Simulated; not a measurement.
## A series in volume per atom on CeS

All results are calculated. Periodic Kohn-Sham DFT of a crystal at fixed atoms; pressure and stress are positive in compression; the energy is the free energy less that of spherical unpolarised free atoms; site moments are those in the method's own spheres, positive along +z.

Cell of the first row (space group Fm-3m, No. 225):
```
CELL_PARAMETERS angstrom
0.00000 2.80320 2.80320
2.80320 0.00000 2.80320
2.80320 2.80320 0.00000
ATOMIC_POSITIONS crystal
Ce 0.00000 0.00000 0.00000
S 0.50000 0.50000 0.50000
```

Settings of every row: method all-electron LAPW; functional PBE; relativity scalar; k mesh 10x10x10; filling fermi-dirac; smearing width 0.03 eV; basis error target 0.25 meV/atom; nucleus gaussian.

Atom start moment: 0 on all atoms.

Limits: no spin-orbit coupling on heavy atoms; open f shell, the state may not be the lowest; the cell comes from a prototype or a list of computed structures and needn't be the stable phase.

| row | volume per atom (Å³) | energy less free atoms (eV/atom) | pressure (GPa) |
| --- | --- | --- | --- |
| 1 | 22.027 | -7.0462 | 4.083 |
| 2 | 22.486 | ? | ? |
| 3 | 22.945 | -7.058 | 0.185 |
| 4 | 23.404 | -7.0561 | -1.459 |
| 5 | 23.863 | -7.0498 | -2.926 |

Question: what energy less free atoms and pressure should row 2 give?

Worked fit of energy less free atoms. Take u = (V_r/V)^(2/3) − 1 with V_r = 23.175 Å³ an atom, which is twice the finite (Eulerian) strain; such expansions in the strain, on which the Birch-Murnaghan equation of state is built, carry the rest volume and the bulk modulus. The shown rows have u = 0.03445, 0.00667, -0.00653, -0.01931. Least squares give energy less free atoms = −7.05764 − 0.1415 × u + 13.745 × u² eV/atom; a straight line predicts inner rows, each left out in turn, worse (root mean square 0.0061 against 6.9e-05 eV/atom). All shown rows lie on it to the printed digit. The withheld row has u = 0.02032, so the fit gives −7.05764 − 0.1415 × (0.02032) + 13.745 × (0.02032)² = -7.0548 eV/atom.

The calculation gave -7.0549 eV/atom. The fit lies 0.0001 eV/atom (0.85 % of the column's range) above it, one unit of the last digit.

Worked fit of pressure. Take u = (V_r/V)^(2/3) − 1 with V_r = 23.175 Å³ an atom, which is twice the finite (Eulerian) strain; such expansions in the strain, on which the Birch-Murnaghan equation of state is built, carry the rest volume and the bulk modulus. The shown rows have u = 0.03445, 0.00667, -0.00653, -0.01931. Least squares give pressure = −0.6625 + 124.585 × u + 382.07 × u² GPa; a straight line predicts inner rows, each left out in turn, worse (root mean square 0.17 against 0.0014 GPa). The rows lie off it by 0.000, 0.000, 0.001, 0.000. The withheld row has u = 0.02032, so the fit gives −0.6625 + 124.585 × (0.02032) + 382.07 × (0.02032)² = 2.027 GPa.

The calculation gave 2.024 GPa. The fit lies 0.003 GPa (0.043 % of the column's range) above it; its largest miss of a shown row is 0.001 GPa.

Cost: 5 timed runs behind this (inputs of 2 atoms) needed 11 to 22 s of wall time each (median 11 s), on one thread (processor not recorded). Launch command: `dft run input.yaml --threads 1 --pin off --max-ram 3072MiB --backend cpu --events-out ev --progress --plain --runs-dir out`. The program was a development build.
